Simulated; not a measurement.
**Relaxing CsPbF$_{3}$**

These are results of DFT PBE, scalar-relativistic, plane waves, PAW, not measurements. Run with 420 eV cutoff, 6×6×6 k-mesh, Gaussian smearing of 0.02 eV, no spin polarisation.

What was changed: uniaxial strain along a, with b, c and atoms relaxed: -2.0 %.

Spin–orbit coupling is left out, which can shift energies with elements as heavy as these.

Command:

```bash
dft run input.yaml --threads 1 --pin off --max-ram 2560MiB --backend cpu --events-out ev --progress --plain --runs-dir out
```

Input:

```yaml
crystal:
  lattice:
    - [4.8072808514, 0.0, 0.0]
    - [0.0, 4.929915567, 0.0]
    - [0.0, 0.0, 4.929915567]
  atoms:
    - { symbol: Cs, position: [0.5, 0.5, 0.5] }
    - { symbol: Pb, position: [0.0, 0.0, 0.0] }
    - { symbol: F, position: [0.5, 0.0, 0.0] }
    - { symbol: F, position: [0.0, 0.5, 0.0] }
    - { symbol: F, position: [0.0, 0.0, 0.5] }
basis:
  ecutwfc: 420
kpoints:
  mp_grid: { grid: [6, 6, 6] }
hamiltonian:
  xc: pbe
scf:
  occupations: { method: gaussian, width: 0.02 }
output:
  forces: true
  stress: true
  eigenvalues: true
relax:
  adjacent_minimum: "off"
  f_tol: 0.008
  max_steps: 40
  cell: { stress_tol: 0.015, fix: [a, angles] }
```

F is the free energy. Steps run on the plane waves of an earlier cell, but the last one, and at times one on the way, on a freshly chosen basis, so a repeated geometry can differ a little in energy. The held parts of the cell keep their stress, so P needn't end at zero.

Steps:

```
step F − F(1) (eV) largest force component (eV/Å) V (Å³/atom) P (GPa)
   1         0.0000                           0.000       23.367     0.47
   2        -0.0005                           0.000       23.323     0.56
   3        -0.0004                           0.000       23.330     0.54
   4        -0.0001                           0.000       23.330     0.54
```

Relaxed structure:

```yaml
crystal:
  lattice:
    - [4.80728, 0.00000, 0.00000]
    - [0.00000, 4.92596, 0.00000]
    - [0.00000, 0.00000, 4.92596]
  atoms:
    - { symbol: Cs, position: [0.50000, 0.50000, 0.50000] }
    - { symbol: Pb, position: [0.00000, 0.00000, 0.00000] }
    - { symbol: F, position: [0.50000, 0.00000, 0.00000] }
    - { symbol: F, position: [0.00000, 0.50000, 0.00000] }
    - { symbol: F, position: [0.00000, 0.00000, 0.50000] }
```

The structure is tetragonal, space group P4/mmm (No. 123). Conventional cell: a = 4.926 Å, b = 4.926 Å, c = 4.807 Å, α = 90.00°, β = 90.00°, γ = 90.00°. Around Cs (site symmetry 4/mmm) lie 12 F at 3.44 to 3.48 Å. Pb (site symmetry 4/mmm) has 6 F at 2.40 to 2.46 Å as nearest neighbours. F (site symmetry 4/mmm) has 2 Pb at 2.40 Å as nearest neighbours. F (site symmetry mmm) is surrounded by 2 Pb at 2.46 Å.

The run converged. It took 37 s on 1 thread of Intel(R) Xeon(R) Platinum 8488C (Sapphire Rapids) (shared host), peak memory 0.5 GiB.